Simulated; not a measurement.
Clean, relaxed (111) surface of BAs, space group F-43m (No. 216) (top face towards +c; atoms held fixed, by place in the list: 1, 2, 3):

```xyz
6
Lattice="3.3827 0.0000 0.0000 -1.6913 2.9295 0.0000 0.0000 0.0000 23.2144" Properties=species:S:1:pos:R:3 pbc="T T T"
As    0.0000    0.0000    8.5000
B     0.0000    1.9530    9.1905
As    0.0000    1.9530   11.2619
B     1.6913    0.9765   11.9090
As    1.6913    0.9765   14.1619
B     0.0000    0.0000   14.5553
```

The calculation used DFT r2SCAN, scalar-relativistic, plane waves, PAW. Cutoff 500 eV; k points 9×9×1 on the computed 6-atom cell (Γ-centred); Gaussian smearing, width 0.05 eV; no spin polarisation. The cell repeats along c with a dipole correction in the vacuum.

With the adsorbate the run is spin-polarised, so any moments that the slab's own atoms take up count into E_ads.

The adsorption energy is E(slab + adsorbate) − E(slab) − E(free adsorbate, spin-polarised where open-shell). With the adsorbate the cell is lengthened along c to keep the vacuum.

Task: Pt (atom) is put at the top (B) at (0.00, 0.00) site, one adsorbate per 9.9 Å². What structure does it relax to?

Result: E_ads = -5.31 eV. Contacts: Pt–B 2.00 Å.

```yaml
crystal:
  lattice:
    - [3.38268, 0.00000, 0.00000]
    - [-1.69134, 2.92949, 0.00000]
    - [0.00000, 0.00000, 25.21438]
  atoms:
    - { symbol: As, position: [0.00000, 0.00000, 0.33711] }
    - { symbol: B, position: [0.33333, 0.66667, 0.36449] }
    - { symbol: As, position: [0.33333, 0.66667, 0.44665] }
    - { symbol: B, position: [0.66667, 0.33333, 0.47372] }
    - { symbol: As, position: [0.66667, 0.33333, 0.55639] }
    - { symbol: B, position: [0.00000, 0.00000, 0.58410] }
    - { symbol: Pt, position: [0.00000, 0.00000, 0.66344] }
```

Each end is the local minimum or symmetric point that its start leads to. The slab is only 6.2 Å thick, so the energies aren't converged with thickness.

For at least one of the starts the bottom face's work function also shifts by over 0.1 eV: the slab is too thin to screen the adsorbate, so the work functions aren't converged with thickness.

Wall-clock times, where recorded: r2SCAN cell relaxation (2 atoms), 7.4 s on 2 threads; r2SCAN relaxation (3 runs, 6 to 7 atoms), 73 s to 2.8 min each on 2 threads; r2SCAN single point, 18 min on 8 threads. They ran on Arm Neoverse V2 or Intel Xeon 6975P-C (Granite Rapids), where recorded. Launch command of the longest: `dft run input.yaml --threads 8 --pin off --max-ram 22528MiB --backend cpu --events-out ev --progress --plain --runs-dir out`. Each time covers all that its run computed. Some hosts were shared, and the program was a development build.
